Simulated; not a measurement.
# ZrS under pressure

All numbers below come from DFT PBEsol, scalar-relativistic, plane waves, PAW. Settings: 420 eV plane-wave cutoff, Γ-centred 14×14×14 mesh, Fermi-Dirac smearing of 0.15 eV. No spin polarisation. Phonons by linear response, acoustic sum rule imposed.

Equilibrium structure at this level:
```yaml
crystal:
  lattice:
    - [0.00000, 2.58459, 2.58459]
    - [2.58459, 0.00000, 2.58459]
    - [2.58459, 2.58459, 0.00000]
  atoms:
    - { symbol: Zr, position: [0.00000, 0.00000, 0.00000] }
    - { symbol: S, position: [0.50000, 0.50000, 0.50000] }
```

In a metal, frequencies and elastic constants depend on the k mesh and the smearing, soft modes and shear constants most. A semilocal functional can close a gap that the real compound has.

Q: The cell is relaxed again at 8 and 25 GPa. How do volume, gap and optical modes at Γ (cm⁻¹, counted from the lowest optical one; a degenerate one stands once) change?

A:
```
          0 GPa  8 GPa  25 GPa
    V/V0  1.000  0.952   0.880
gap (eV)   0.00   0.00    0.00
  mode 1    261    297     355
```

Cost: 3 timed runs behind this (PBEsol phonon) took 18 to 36 s of wall time each, on one thread of Arm Neoverse V1 or Intel Xeon 6975P-C (Granite Rapids). Launch command: `dft run input.yaml --threads 1 --pin off --max-ram 3072MiB --backend cpu --events-out ev --progress --plain --runs-dir out`. The hosts were shared, and the program was a development build.
